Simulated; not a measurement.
TlBr (started from an entry of an open crystallographic database), relaxed with r2SCAN+rVV10. It is cubic, Pm-3m (No. 221); a = 3.946 Å in the conventional setting, 30.73 Å³ an atom. Tl has 8 Br at 3.42 Å; Br has 8 Tl at 3.42 Å.

The axes x, y and z are those of this cell:
```xyz
2
Lattice="3.9462 0.0000 0.0000 0.0000 3.9462 0.0000 0.0000 0.0000 3.9462" Properties=species:S:1:pos:R:3 pbc="T T T"
Tl    0.0000    0.0000    0.0000
Br    1.9731    1.9731    1.9731
```

Unstrained: With PBE the gap is 1.785 eV and direct, at X. The r2SCAN gap is direct at X: 2.229 eV. HSE06 gives a direct gap of 2.462 eV at X. Meshes: PBE 6×6×6, r2SCAN 6×6×6, HSE06 4×4×4. Strains are changes of length per length. After each strain the atoms were relaxed again with r2SCAN+rVV10 in this cell and within any symmetry left, so distortions that break it or need a larger cell weren't tested; points keep the names that they have in the unstrained zone. No spin polarisation and no zero-point or thermal motion.

**Question.** Estimate what biaxial +1.69 % in x and y, z held does to the gap.

**Answer.** PBE: the gap goes from 1.785 to 1.796 eV (+0.012 eV); it turns from direct (X) to indirect (X → X [(0, 0, 1/2)]); the X points, equivalent before, split by 47 meV, and the valence top lies at those like (0, 1/2, 0); the X points, equivalent before, split by 97 meV, and the conduction bottom lies at those like (0, 0, 1/2). r2SCAN: the gap goes from 2.229 to 2.233 eV (+0.004 eV); the edges move from X to X → X [(0, 0, 1/2)]; the X points, equivalent before, split by 47 meV, and the valence top lies at those like (0, 1/2, 0); the X points, equivalent before, split by 104 meV, and the conduction bottom lies at those like (0, 0, 1/2). HSE06: the gap goes from 2.462 to 2.484 eV (+0.022 eV); the edges move from X to X → X [(0, 0, 1/2)]; the X points, equivalent before, split by 50 meV, and the valence top lies at those like (0, 1/2, 0); the X points, equivalent before, split by 106 meV, and the conduction bottom lies at those like (0, 0, 1/2).

**Question.** Apply isotropic -2.05 % on every length. How far does the gap move, against the unstrained cell?

**Answer.** PBE: the gap goes from 1.785 to 1.599 eV (-0.185 eV). r2SCAN: the gap goes from 2.229 to 2.051 eV (-0.178 eV). HSE06: the gap goes from 2.462 to 2.245 eV (-0.217 eV).

**Question.** Apply uniaxial +5.45 % along z, other directions held. How far does the gap move, against the unstrained cell?

**Answer.** PBE: the gap goes from 1.785 to 1.718 eV (-0.067 eV); it turns from direct (X) to indirect (X → X [(0, 1/2, 0)]); the X points, equivalent before, split by 155 meV, and the valence top lies at those like (0, 0, 1/2); the X points, equivalent before, split by 324 meV, and the conduction bottom lies at those like (0, 1/2, 0). r2SCAN: the gap goes from 2.229 to 2.147 eV (-0.082 eV); the edges move from X to X → X [(0, 1/2, 0)]; the X points, equivalent before, split by 156 meV, and the valence top lies at those like (0, 0, 1/2); the X points, equivalent before, split by 348 meV, and the conduction bottom lies at those like (0, 1/2, 0). HSE06: the gap goes from 2.462 to 2.404 eV (-0.058 eV); the edges move from X to X → X [(0, 1/2, 0)]; the X points, equivalent before, split by 169 meV, and the valence top lies at those like (0, 0, 1/2); the X points, equivalent before, split by 352 meV, and the conduction bottom lies at those like (0, 1/2, 0).

**Question.** Estimate what uniaxial +5.19 % along y, other directions held does to the gap.

**Answer.** PBE: the gap goes from 1.785 to 1.721 eV (-0.064 eV); it turns from direct (X) to indirect (X → X [(0, 0, 1/2)]); the X points, equivalent before, split by 148 meV, and the valence top lies at those like (0, 1/2, 0); the X points, equivalent before, split by 309 meV, and the conduction bottom lies at those like (0, 0, 1/2). r2SCAN: the gap goes from 2.229 to 2.151 eV (-0.078 eV); the edges move from X to X → X [(0, 0, 1/2)]; the X points, equivalent before, split by 149 meV, and the valence top lies at those like (0, 1/2, 0); the X points, equivalent before, split by 332 meV, and the conduction bottom lies at those like (0, 0, 1/2). HSE06: the gap goes from 2.462 to 2.407 eV (-0.055 eV); the edges move from X to X → X [(0, 0, 1/2)]; the X points, equivalent before, split by 161 meV, and the valence top lies at those like (0, 1/2, 0); the X points, equivalent before, split by 336 meV, and the conduction bottom lies at those like (0, 0, 1/2).

Spin-orbit coupling is left out; in compounds of Pb, Bi, Tl or Hg it can lower a gap by up to about 1 eV, split its edges or invert the bands.

The meshes of the hybrids are coarse, so their gaps aren't converged to the digits shown.

Wall-clock times with 2 atoms in the input: PBE single point (5 runs), 0.74 to 1.1 s each; r2SCAN single point (5 runs), 1.4 to 2.1 s each; HSE06 single point (5 runs), 14 to 18 s each. They ran on 4 threads of Intel Xeon Platinum 8488C (Sapphire Rapids). Launch command: `dft run input.yaml --threads 4 --pin off --max-ram 4608MiB --backend cpu --events-out ev --progress --plain --runs-dir out`. Each time covers all that its run computed. The hosts were shared, and the program was a development build.
